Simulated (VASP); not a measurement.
Crystal: LaS.

```
La S
1.0
     0.00000    2.92700    2.92700
     2.92700    0.00000    2.92700
     2.92700    2.92700    0.00000
La S
1 1
Direct
  0.00000 0.00000 0.00000
  0.50000 0.50000 0.50000
```

```yaml
Program: VASP 6.6.1
Task: relaxation of cell and atoms
Functional: AM05
Potentials_or_basis: VASP PAW PBE potentials, release 64 (La, S)
Cutoff: 600 eV
k_mesh: 12 × 12 × 12
Occupations: methfessel-paxton, width 0.1 eV
Spin: no spin polarisation
```

At the start: pressure -2.0 GPa; volume 25.08 Å³/atom.

**Question.** How do energy, volume and symmetry change on relaxing?

**Answer.** Over 3 steps the energy falls by 3.6 meV/atom and the volume is 24.49 Å³/atom (-2.3 %); space group Fm-3m (No. 225, to 0.05 Å).

The path:
```csv
step,energy change (eV),largest force (eV/Å),pressure (GPa),volume (Å³)
1,0.0000,0.0000,-1.96,50.15
2,-0.0012,0.0000,1.95,47.96
3,-0.0073,0.0000,-0.01,48.99
```

Final structure:
```
CELL_PARAMETERS angstrom
0.00000 2.90412 2.90412
2.90412 0.00000 2.90412
2.90412 2.90412 0.00000
ATOMIC_POSITIONS crystal
La 0.00000 0.00000 0.00000
S 0.50000 0.50000 0.50000
```

Caveat: the PAW data sets were made with another functional, which shifts forces and pressure a little.

Cost: the AM05 cell relaxation behind this (2 atoms in its input) took 86 s of wall time on one MPI rank of Intel Xeon 6975P-C (Granite Rapids). Command: `mpirun -np 1 vasp_std > vasp.out`. The host was shared, so the time is rough.
